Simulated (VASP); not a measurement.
Runs of VASP 6.6.1 on TaF3. Symmetry: Pm-3m, No. 221, cubic system. Conventional cell: a = 3.901 Å, b = 3.901 Å, c = 3.901 Å, α = 90.00°, β = 90.00°, γ = 90.00°. Around Ta (site symmetry m-3m) lie 6 F at 1.95 Å. Around F (site symmetry 4/mmm) lie 2 Ta at 1.95 Å. 

```csv
level,potentials or basis,k mesh,gap on the mesh (eV),pressure (GPa),relaxed volume (Å³/atom)
revPBE,"VASP PAW PBE potentials, release 64 (Ta_pv, F)",5 × 5 × 5,none,0.0,17.90
r2SCAN,"VASP PAW PBE potentials, release 64 (Ta_pv, F)",5 × 5 × 5,none,0.0,17.15
vdW-DF2,"VASP PAW PBE potentials, release 64 (Ta_pv, F)",7 × 7 × 7,none,-0.1,18.38
vdW-DF-cx,"VASP PAW PBE potentials, release 64 (Ta_pv, F)",7 × 7 × 7,none,0.0,17.18
PW91,"VASP PAW PBE potentials, release 64 (Ta_pv, F)",5 × 5 × 5,none,0.0,(b)
SCAN,"VASP PAW PBE potentials, release 64 (Ta_pv, F)",5 × 5 × 5,none,0.0,16.92
LDA,"VASP PAW LDA potentials, release 64 (Ta_pv, F)",5 × 5 × 5,none,0.0,16.44
optB86b-vdW,"VASP PAW PBE potentials, release 64 (Ta_pv, F)",7 × 7 × 7,none,0.0,17.29
BLYP,"VASP PAW PBE potentials, release 64 (Ta_pv, F)",5 × 5 × 5,none,0.0,18.06
vdW-DF,"VASP PAW PBE potentials, release 64 (Ta_pv, F)",7 × 7 × 7,none,0.0,18.13
optB88-vdW,"VASP PAW PBE potentials, release 64 (Ta_pv, F)",5 × 5 × 5,none,0.0,17.42
RPBE,"VASP PAW PBE potentials, release 64 (Ta_pv, F)",5 × 5 × 5,none,0.0,(a)
```

Alike in all rows: task relaxation of cell and atoms; no spin polarisation; cell relaxed; cutoff (eV) 600; smearing fermi-dirac 0.05 eV.

Estimate the missing entries.

(a) 18.01; (b) 17.55.

Caveats: the PAW data sets were made with another functional, which shifts forces and pressure a little (some runs); the volume moved by over 15 % at a fixed basis, so the end points are rough (some runs); the volume moved by +16 % from the deposited cell, more than functionals usually miss (some runs); the volume moved by +24 % from the deposited cell, more than functionals usually miss (some runs); the volume moved by +22 % from the deposited cell, more than functionals usually miss (some runs).

A k mesh can miss the band edges, and the runs leave out spin-orbit coupling on Ta.

A gap of «none» marks a metal or a gap under the smearing width.

Not every run made on this cell is shown here.

Run times: 12 timed runs behind this (inputs of 4 atoms) took 17 s to 5.3 min of wall time each (median 3.2 min), on one MPI rank of AMD EPYC 9R45 (Zen 5) or Intel Xeon Platinum 8488C (Sapphire Rapids). Among them: LDA cell relaxation, 17 s; RPBE cell relaxation, 25 s; optB88-vdW cell relaxation, 91 s; optB86b-vdW cell relaxation, 3.5 min; vdW-DF cell relaxation, 4.7 min; r2SCAN cell relaxation, 5.3 min. Launch command: `mpirun -np 1 vasp_std > vasp.out`. Each time covers all that its run computed. The hosts were shared with other jobs, which can slow a run.
